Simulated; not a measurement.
Crystal: MoSe2.

```xyz
6
Lattice="3.2880 0.0000 0.0000 -1.6440 2.8475 0.0000 0.0000 0.0000 12.9000" Properties=species:S:1:pos:R:3 pbc="T T T"
Mo    1.6440    0.9492    9.6750
Mo    0.0000    1.8983    3.2250
Se    1.6440    0.9492    4.8375
Se    0.0000    1.8983   11.2875
Se    1.6440    0.9492    1.6125
Se    0.0000    1.8983    8.0625
```

| Item | Value |
| --- | --- |
| Program | unnamed code |
| Task | relaxation of cell and atoms |
| Functional | exchange-only PBE |
| Potentials or basis | built-in PAW |
| Cutoff | 420 eV (not typed: the program's choice for these potentials) |
| k mesh | 9 × 9 × 2 |
| Occupations | fermi-dirac, width 0.05 eV |
| Spin | no spin polarisation |

At the start: volume 20.13 Å³/atom.

Question: Where does the relaxation end?

Answer: It ends after 20 steps and the volume is 32.94 Å³/atom (+63.6 %); space group P6_3/mmc (No. 194, to 0.05 Å).

Step by step:
| step | energy change (eV) | largest force (eV/Å) | volume (Å³) |
| --- | --- | --- | --- |
| 1 | 0.0000 | 2.1767 | 120.78 |
| 2 | -1.4635 | 0.5579 | 138.40 |
| 3 | -1.5381 | 0.9947 | 157.39 |
| 4 | -1.8043 | 0.0816 | 156.49 |
| 5 | -1.8255 | 0.0334 | 160.30 |
| 6 | -1.8300 | 0.0112 | 163.45 |
| 7 | -1.8301 | 0.0007 | 163.53 |
| 8 | -1.8643 | 0.0027 | 163.53 |
| 9 | -1.8817 | 0.0096 | 167.93 |
| 10 | -1.8977 | 0.0131 | 174.91 |
| 11 | -1.9039 | 0.0058 | 181.59 |
| 12 | -1.9038 | 0.0340 | 184.44 |
| 13 | -1.9040 | 0.0010 | 184.18 |
| 14 | -1.9091 | 0.0013 | 184.18 |
| 15 | -1.9101 | 0.0023 | 186.65 |
| 16 | -1.9109 | 0.0375 | 193.32 |
| 17 | -1.9111 | 0.0022 | 194.35 |
| 18 | -1.9110 | 0.0055 | 197.27 |
| 19 | -1.9109 | 0.0009 | 197.64 |
| 20 | -1.9124 | 0.0005 | 197.64 |

Final structure:
```cif
data_structure
_symmetry_space_group_name_H-M 'P 1'
_symmetry_Int_Tables_number 1
_cell_length_a 3.5215
_cell_length_b 3.5215
_cell_length_c 18.4039
_cell_angle_alpha 90.000
_cell_angle_beta 90.000
_cell_angle_gamma 120.000
_cell_volume 197.64
loop_
_atom_site_label
_atom_site_type_symbol
_atom_site_fract_x
_atom_site_fract_y
_atom_site_fract_z
_atom_site_occupancy
Mo1 Mo 0.66667 0.33333 0.75000 1
Mo2 Mo 0.33333 0.66667 0.25000 1
Se1 Se 0.66667 0.33333 0.34196 1
Se2 Se 0.33333 0.66667 0.84196 1
Se3 Se 0.66667 0.33333 0.15804 1
Se4 Se 0.33333 0.66667 0.65804 1
```

Caveat: the volume moved by over 15 %; the plane-wave basis is chosen anew once the cell has moved, so the energies of steps on either side of that aren't comparable; the volume moved by +64 % from the deposited cell, more than functionals usually miss; the PAW data sets come from PBE, with cores solved anew for the run's functional, which leaves a small shift of forces and pressure.

The run behind this (6 atoms in its input) took 78 s of wall time on 2 threads of Intel Xeon Platinum 8581C (Emerald Rapids), with a peak memory of 0.68 GiB. Command: `dft run input.yaml --threads 2 --pin off --max-ram 5120MiB --backend cpu --events-out ev --progress --plain --runs-dir out`. The host was shared, so the time is rough. The program was a development build.
